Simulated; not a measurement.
Input and command of a calculation (plane waves; scalar-relativistic PAW potentials unless the input names others):

```yaml
crystal:
  lattice:
    - [4.01245, 0.0, 0.0]
    - [0.0, 4.01245, 0.0]
    - [0.0, 0.0, 4.01245]
  atoms:
    - { symbol: Sc, position: [0.0, 0.0, 0.0] }
    - { symbol: F, position: [0.5, 0.0, 0.0] }
    - { symbol: F, position: [0.0, 0.5, 0.0] }
    - { symbol: F, position: [0.0, 0.0, 0.5] }
basis:
  ecutwfc: 420
kpoints:
  mp_grid: { grid: [6, 6, 6] }
hamiltonian:
  xc: pbesol
scf:
  occupations: { method: gaussian, width: 5.0 }
  max_iter: 80
output:
  forces: true
  eigenvalues: true
  stress: true
```

```bash
dft run input.yaml --threads 1 --pin off --max-ram 1228MiB --backend cpu --events-out ev --progress --plain --runs-dir out
```

Abridged log:
```
Basis set: ecut = 420 eV, 1237 PW (Γ), exchange–correlation on 54×54×54 points (8 copies of the dense FFT grid, shifted against one another)
Bands: 40, of which v1, the nominal top of the filled ones, is band 16 counted from 1 (15 counted from 0)
Symmetry: 48 space group operations
k-points: 20 of 216
SCF iter   1: F=—  HF=-4525.169225 eV  |F-HF|=—  |Δ(HF+E_count)|=         —  Δρ=1.04e-1  dr2=8.59e0  ethr=1.77e-3  ⟨swp⟩=7.9  Hψ=3963  notcnv=0
SCF iter   2: F=—  HF=-4523.624490 eV  |F-HF|=—  |Δ(HF+E_count)|=    1.54e0  Δρ=2.24e-2  dr2=1.45e-1  ethr=1.77e-3  ⟨swp⟩=2.0  Hψ=1407  notcnv=0
SCF iter   3: F=—  HF=-4523.608763 eV  |F-HF|=—  |Δ(HF+E_count)|=   1.57e-2  Δρ=1.56e-2  dr2=8.07e-2  ethr=4.54e-4  ⟨swp⟩=2.0  Hψ=1052  notcnv=0
SCF iter   4: F=—  HF=-4523.586626 eV  |F-HF|=—  |Δ(HF+E_count)|=   2.21e-2  Δρ=1.42e-3  dr2=1.44e-3  ethr=2.52e-4  ⟨swp⟩=2.7  Hψ=1008  notcnv=0
SCF iter   5: F=—  HF=-4523.586398 eV  |F-HF|=—  |Δ(HF+E_count)|=   2.28e-4  Δρ=2.45e-4  dr2=3.89e-5  ethr=4.50e-6  ⟨swp⟩=2.2  Hψ=1316  notcnv=0
SCF iter   6: F=—  HF=-4523.585384 eV  |F-HF|=—  |Δ(HF+E_count)|=   1.01e-3  Δρ=7.60e-5  dr2=4.93e-6  ethr=1.22e-7  ⟨swp⟩=2.0  Hψ=1309  notcnv=0
SCF iter   7: F=—  HF=-4523.585384 eV  |F-HF|=—  |Δ(HF+E_count)|=   6.13e-7  Δρ=1.52e-5  dr2=2.42e-7  ethr=1.54e-8  ⟨swp⟩=1.0  Hψ=800  notcnv=0
SCF iter   8: F=-4523.585384 eV  HF=-4523.585384 eV  |F-HF|=2.51e-10  |Δ(HF+E_count)|=   3.53e-8  Δρ=2.50e-6  dr2=1.95e-9  ethr=3.13e-10  ⟨swp⟩=5.6  Hψ=2944  notcnv=0
SCF 1 converged in 8 iterations: F = -4523.585384 eV  dr2 = 1.95e-9
SCF converged after 8 iterations
Free energy (F): -4523.585384 eV
Harris-Foulkes:  -4523.585384 eV  (|F-HF|=2.51e-10)
Internal energy: -4511.891063 eV  (E = F + TS)
E sigma→0 (E₀):  -4517.738223 eV
Entropy (-TS):   -11.694321 eV (-2923.580 meV/atom)
Fermi energy:    3.840210 eV
--- Forces (eV/Å), atoms counted from 1 ---
  atom   1  Sc     0.00000000     0.00000000     0.00000000
  atom   2  F      0.00000000     0.00000000     0.00000000
  atom   3  F      0.00000000     0.00000000     0.00000000
  atom   4  F      0.00000000     0.00000000     0.00000000
--- Stress (GPa, compression-positive) ---
       15.879117       0.000000       0.000000
        0.000000      15.879117       0.000000
        0.000000       0.000000      15.879117
  P = ⅓ Tr σ = 15.8791 GPa (158.791 kbar)
```

**Question.** What should be changed?

**Answer.** The fault is a smearing of electronvolts (scf.occupations: {"method": "gaussian", "width": 0.05} → {"method": "gaussian", "width": 5.0}, the first being the value of the sound run). Setting it back cures it. The run converged all the same, with an energy at zero smearing 614 meV/atom above the reference's, pressure 15.88 GPa, largest force 0.000 eV/Å, gap on the mesh 8.20 eV, so convergence alone doesn't show that an input is right. A reference run from the same start on usual settings converged with pressure 0.58 GPa, largest force 0.000 eV/Å, gap on the mesh 6.29 eV.

Of two timed runs behind this (inputs of 4 atoms), the shorter needed 2.3 s of wall time and the longer 3.6 s, on one thread (processor not recorded). Among them: PBEsol single point, 2.3 s. The program was a development build.
